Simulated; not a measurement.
CaSn3 (space group Pm-3m) relaxed with several functionals (plane waves to 420 eV, scalar-relativistic PAW, no spin-orbit coupling, symmetry kept). The database cell has 26.49 Å³/atom; its temperature or method isn't stated, so the comparison with it is no error of the functional. No moments.

```
functional conventional cell V (Å³/atom) against the database cell (%) gap on mesh (eV) largest moment (μB)
       PBE  a = 4.774 Å, b = 4.774 Å, c = 4.774 Å, α = 90.00°, β = 90.00°, γ = 90.00°        27.20                            2.7              0.00                 0.00
       LDA  a = 4.632 Å, b = 4.632 Å, c = 4.632 Å, α = 90.00°, β = 90.00°, γ = 90.00°        24.84                           -6.2              0.00                 0.00
PBE+D3(BJ) a = 4.696 Å, b = 4.696 Å, c = 4.696 Å, α = 90.00°, β = 90.00°, γ = 90.00°        25.88                           -2.3              0.00                 0.00
```

Wall time of the runs with 4 atoms in the input, where recorded: PBE+D3(BJ) cell relaxation, 37 s; PBE cell relaxation, 38 s; LDA cell relaxation, 45 s. They ran on one thread (processor not recorded). Each time covers all that its run computed. The program was a development build.
